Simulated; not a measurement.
What moves the gap on the k mesh of H?

```
CELL_PARAMETERS angstrom
-1.69153 1.69153 2.05847
1.69153 -1.69153 2.05847
1.69153 1.69153 -2.05847
ATOMIC_POSITIONS crystal
H 0.90986 0.90986 0.00000
H 0.09014 0.09014 0.00000
```

Atoms are numbered in the order listed.

Structure from Materials Project entry mp-632291 (possibly hypothetical), not relaxed further.

Computed with DFT, r2SCAN, all-electron LAPW, scalar-relativistic.

The runs use a Γ-centred 12×12×12 k mesh, Fermi–Dirac smearing of 0.01 eV, basis error target 0.5 meV/atom, no spin polarisation.

Semilocal functionals give too small gaps.

In this reference run the gap on the k mesh is 9.65 eV. Each change below is made alone, on the same k mesh, with fractional coordinates held unless an atom is moved; x, y and z are the Cartesian axes.

Order the changes by the shift of the gap on the k mesh, most negative first.
A. z strained by +1 % at fixed volume
B. functional pbesol
C. atom 1 (H) moved by (0.2000, 0.0000, 0.0000) Å
D. functional pbe
E. volume scaled by 0.98
F. volume scaled by 1.04

B (-0.91 eV), C (-0.86 eV), D (-0.72 eV), A (-0.07 eV), F (-0.03 eV), E (+0.01 eV).

Run times: 7 timed runs behind this (inputs of 2 atoms) took 12 to 28 s of wall time each (median 14 s), on one thread (processor not recorded). The program was a development build.
